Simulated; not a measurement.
Space group Fm-3m (No. 225). a = 8.426 Å, b = 8.426 Å, c = 8.426 Å, α = 90.00°, β = 90.00°, γ = 90.00°
```csv
atom,site,symmetry,x,y,z
K,8c,-43m,0.2500,0.7500,0.7500
Na,4b,m-3m,0.5000,0.0000,0.0000
Cr,4a,m-3m,0.0000,0.0000,0.0000
F,24e,4m.m,0.2302,0.0000,0.0000
```

Equation of state of this K$_{2}$NaCrF$_{6}$ structure (not necessarily the ground state), with shape and atoms relaxed at each volume where symmetry leaves them free. All numbers below come from an electronic-structure code, DFT PBE+U, scalar-relativistic, plane waves, PAW.

Settings: cutoff 420 eV, Γ-centred mesh 6×6×6 on the computed 10-atom cell, Gaussian smearing of 0.02 eV; U_eff Cr 3.70 eV on the d shells (Löwdin-orthogonalised atomic orbitals); collinear spin.

```
V (Å³/atom) E − E(largest V) (meV/atom) P (GPa) gap on mesh (eV)
     13.159                        21.07     7.51              4.29
     13.607                         3.54     5.08              4.23
     14.056                        -7.70     3.06              4.19
     14.505                       -13.86     1.39              4.14
     14.953                       -15.78     0.01              4.10
     15.402                       -14.18    -1.13              4.07
     15.850                        -9.64    -2.07              4.04
     16.449                         0.00    -3.06              4.00
```

Problem. Fit a third-order Birch–Murnaghan equation to E(V).

Solution. V0 = 14.96 Å³/atom, B0 = 42 GPa, B0' = 5.3.

The state reached may not be the lowest one. The cell holds one magnetic atom, so it can only be ferromagnetic; an antiferromagnetic order may lie lower.

Wall time of the runs with 10 atoms in the input, where recorded: PBE+U relaxation (7 runs), 61 to 86 s each; PBE+U cell relaxation, 3.2 min. They ran on 2 threads (processor not recorded). Launch command: `dft run input.yaml --threads 2 --pin off --max-ram 5120MiB --backend cpu --events-out ev --progress --plain --runs-dir out`. Each time covers all that its run computed. The program was a development build.
